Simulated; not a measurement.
Input and command of a calculation (plane waves; scalar-relativistic PAW potentials unless the input names others):

```yaml
crystal:
  lattice:
    - [-3.2761977589, 0.0, 0.0]
    - [-1.6380988795, -2.837270487, 0.0]
    - [-0.9828593277, 0.0, 12.7317695778]
  atoms:
    - { symbol: Mo, position: [0.2583333333, 0.3333333333, 0.25] }
    - { symbol: Mo, position: [0.4416666667, 0.6666666667, 0.75] }
    - { symbol: Se, position: [0.1477905034, 0.3333333333, 0.6184760999] }
    - { symbol: Se, position: [0.6311238367, 0.6666666667, 0.1184760999] }
    - { symbol: Se, position: [0.0688761633, 0.3333333333, 0.8815239001] }
    - { symbol: Se, position: [0.5522094966, 0.6666666667, 0.3815239001] }
basis:
  ecutwfc: 420
kpoints:
  mp_grid: { grid: [9, 9, 2] }
hamiltonian:
  xc: pbe
  dispersion: d3bj
scf:
  occupations: { method: methfessel_paxton, width: 1.0 }
  max_iter: 100
output:
  forces: true
  eigenvalues: true
  stress: true
```

```bash
dft run input.yaml --threads 2 --pin off --max-ram 5120MiB --backend cpu --events-out ev --progress --plain --runs-dir out
```

Abridged log:
```
band count auto-derived: 62 (N_el = 92.0; filled up to band 46; 56 by the electrons, moments and atoms)
Pseudopotentials: kind: paw
Pseudopotential: Mo, paw, valence charge 14, recommended cutoff 420 eV (normal)
Pseudopotential: Se, paw, valence charge 16, recommended cutoff 420 eV (normal)
Functional definition: PBE
Crystal: 6 atoms, lattice volume = 118.348 Å³
Basis set: ecut = 420 eV, 2353 PW (Γ), exchange–correlation on 48×48×180 points (8 copies of the dense FFT grid, shifted against one another)
Bands: 62, of which v1, the nominal top of the filled ones, is band 46 counted from 1 (45 counted from 0)
Symmetry: 2 space group operations
Space group: P-1 (ITA 2), of the structure as read, at distance tolerance 4.9e-5 Å
k-points: 82 of 162
Initial density: superposition of atomic densities (neutral atoms: chi_scale 0, normalization atom), corrected by the library's trained network
Initial wavefunctions: pseudopotential atomic-orbital guess
Functional: x = pbe(κ = 0.804, μ = 0.21951497), c = pbe(β = 0.06672455)
SCF iter   1: F=—  HF=-31794.871802 eV  |F-HF|=—  |Δ(HF+E_count)|=         —  Δρ=5.61e-3  dr2=2.78e-2  ethr=1.77e-3  ⟨swp⟩=5.2  Hψ=17515  notcnv=0
SCF iter   2: F=—  HF=-31794.923494 eV  |F-HF|=—  |Δ(HF+E_count)|=   5.17e-2  S|Δr|=    0.00e0  Δρ=9.23e-3  dr2=3.41e-1  ethr=3.02e-5  ⟨swp⟩=2.0  Hψ=8478  notcnv=0
SCF iter   3: F=—  HF=-31794.885514 eV  |F-HF|=—  |Δ(HF+E_count)|=   3.80e-2  S|Δr|=    0.00e0  Δρ=1.99e-3  dr2=2.96e-2  ethr=3.02e-5  ⟨swp⟩=2.0  Hψ=7413  notcnv=0
SCF iter   4: F=—  HF=-31794.885808 eV  |F-HF|=—  |Δ(HF+E_count)|=   2.94e-4  S|Δr|=    0.00e0  Δρ=1.85e-3  dr2=3.67e-2  ethr=3.02e-5  ⟨swp⟩=1.9  Hψ=5310  notcnv=0
SCF iter   5: F=—  HF=-31794.882776 eV  |F-HF|=—  |Δ(HF+E_count)|=   3.03e-3  S|Δr|=    0.00e0  Δρ=5.34e-4  dr2=2.81e-3  ethr=3.02e-5  ⟨swp⟩=1.0  Hψ=5006  notcnv=0
SCF iter   6: F=—  HF=-31794.882534 eV  |F-HF|=—  |Δ(HF+E_count)|=   2.42e-4  S|Δr|=    0.00e0  Δρ=7.29e-5  dr2=4.66e-5  ethr=3.06e-6  ⟨swp⟩=1.3  Hψ=5090  notcnv=0
SCF iter   7: F=—  HF=-31794.882542 eV  |F-HF|=—  |Δ(HF+E_count)|=   8.26e-6  S|Δr|=    0.00e0  Δρ=1.37e-5  dr2=2.25e-7  ethr=5.06e-8  ⟨swp⟩=2.0  Hψ=5401  notcnv=0
SCF iter   8: F=-31794.882542 eV  HF=-31794.882542 eV  |F-HF|=2.50e-8  |Δ(HF+E_count)|=   1.01e-7  S|Δr|=    0.00e0  Δρ=4.79e-6  dr2=3.97e-8  ethr=1.09e-10  ⟨swp⟩=10.0  Hψ=23207  notcnv=0
SCF 1 converged in 8 iterations: F = -31794.882542 eV  dr2 = 3.97e-8
SCF converged after 8 iterations
Stability not checked: this state was not tested for a lower state beside it, because cold or Methfessel-Paxton smearing, or corrected tetrahedra, fill the levels in a way that the test cannot read (fill_not_monotonic; see scf.lower_state_search)
Free energy (F): -31794.882542 eV
Harris-Foulkes:  -31794.882542 eV  (|F-HF|=2.50e-8)
Internal energy: -31795.542407 eV  (E = F + TS)
E sigma→0 (E₀):  -31795.047509 eV
Entropy (-TS):   0.659865 eV (109.978 meV/atom)
Fermi energy:    13.371817 eV
Step filling:    the computed levels leave a gap of 0.8042 eV = 0.8 smearing widths at the electron count; against every level under it full and every level over it empty, smearing changes F+E_penalty+E_count by +211.487 meV and its σ→0 estimate by +46.521 meV
  E_disp       = -2.877478  (pairwise vdW)
--- Forces (eV/Å), atoms counted from 1 ---
  atom   1  Mo     0.05230971    -0.02883523     0.00785017
  atom   2  Mo    -0.05230971     0.02883523    -0.00785017
  atom   3  Se     0.00839401     0.00088038     0.03239205
  atom   4  Se     0.08006045    -0.10060616     0.23292829
  atom   5  Se    -0.08006045     0.10060616    -0.23292829
  atom   6  Se    -0.00839401    -0.00088038    -0.03239205
--- Stress (GPa, compression-positive) ---
       -0.892080      -0.110142       0.653837
       -0.110142      -0.585751      -0.660543
        0.653837      -0.660543       0.446529
  P = ⅓ Tr σ = -0.3438 GPa (-3.438 kbar)
```

Problem. What is wrong with this input?

Solution. The fault is a smearing of electronvolts (scf.occupations: {"method": "gaussian", "width": 0.05} → {"method": "methfessel_paxton", "width": 1.0}, the first being the value of the sound run). Setting it back cures it. The run converged all the same, with an energy at zero smearing 7.69 meV/atom above the reference's, pressure -0.34 GPa, largest force 0.266 eV/Å, gap on the mesh 0.80 eV, so convergence alone doesn't show that an input is right. A reference run from the same start on usual settings converged with pressure 0.44 GPa, largest force 0.231 eV/Å, gap on the mesh 0.80 eV.

It took 7.7 s on 2 threads of Intel(R) Xeon(R) 6975P-C (Granite Rapids), with other jobs on the host, peak memory 0.74 GiB.